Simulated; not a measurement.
## Polymorphs of Sb₂Pt₃

Theory: DFT PBE, scalar-relativistic, plane waves, PAW. Settings: cutoff 420 eV, Γ-centred meshes no coarser than 0.19 Å⁻¹ for metals and 0.3 Å⁻¹ for insulators (2π included), Gaussian smearing.

These are static lattice energies at zero pressure. Only the structures computed here compete, so a lower one can exist. The k mesh leaves about 4 meV/atom of noise in metals. Spin–orbit coupling is left out. No run is spin-polarised.

```json
{"#": "1", "started from": "database cell", "space group": "Ibam (No. 72)", "atoms": "10", "V (Å³/atom)": "19.7", "ΔE (meV/atom)": "0", "gap on mesh (eV)": "0.00"}
{"#": "2", "started from": "sites of a reported Ni3S2 cell", "space group": "R32 (No. 155)", "atoms": "5", "V (Å³/atom)": "21.6", "ΔE (meV/atom)": "9", "gap on mesh (eV)": "0.00"}
{"#": "3", "started from": "sites of a reported Mg3P2 cell", "space group": "Pn-3m (No. 224)", "atoms": "10", "V (Å³/atom)": "23.3", "ΔE (meV/atom)": "279", "gap on mesh (eV)": "0.00"}
{"#": "4", "started from": "sites of a reported Zr3Ga2 cell", "space group": "P4/mbm (No. 127)", "atoms": "10", "V (Å³/atom)": "19.8", "ΔE (meV/atom)": "365", "gap on mesh (eV)": "0.00"}
```

The lowest structure: Space group Ibam (No. 72), orthorhombic, a = 6.577 Å, b = 11.126 Å, c = 5.396 Å. Sb has 4 Pt at 2.62–2.72 Å, 2 Pt at 2.88 Å, 1 Pt at 3.07 Å and 2 Sb at 3.42 Å; Pt on Wyckoff site j (4 atoms of the primitive cell) has 2 Sb at 2.62–2.72 Å, 2 Sb at 2.88 Å, 5 Pt at 2.95–3.19 Å and 1 Sb at 3.07 Å; Pt on Wyckoff site a (2 atoms of the primitive cell) has 2 Pt at 2.70 Å, 4 Sb at 2.70 Å and 4 Pt at 3.04 Å. Its energy against the elements is -0.34 eV/atom. Energies over the elements count from the lowest elemental structures computed at the same level, with no empirical corrections.

```
Sb Pt
1.0
    -3.28829    5.56289    2.69776
     3.28829   -5.56289    2.69776
     3.28829    5.56289   -2.69776
Sb Pt
4 6
Direct
  0.34447 0.26103 0.60550
  0.65553 0.73897 0.39450
  0.15553 0.76103 0.91656
  0.84447 0.23897 0.08344
  0.89133 0.62889 0.52021
  0.10867 0.37111 0.47979
  0.39132 0.87111 0.26244
  0.60867 0.12888 0.73756
  0.75000 0.75000 0.00000
  0.25000 0.25000 0.00000
```

The second: Space group R32 (No. 155), trigonal, a = 6.781 Å, c = 8.122 Å. Sb is coordinated by 6 Pt at 2.66–2.76 Å; Pt is coordinated by 4 Sb at 2.66–2.76 Å and 4 Pt at 2.89 Å.

Time and hardware: 8 of the runs behind this took 4.2 s to 9.4 min of wall time each (median 74 s), on 1 to 4 threads of Arm Neoverse V1 or Arm Neoverse V2 (where recorded). Launch command of the longest: `dft run input.yaml --threads 1 --pin off --max-ram 2560MiB --backend cpu --events-out ev --progress --plain --runs-dir out`. Some hosts were shared, and the program was a development build.
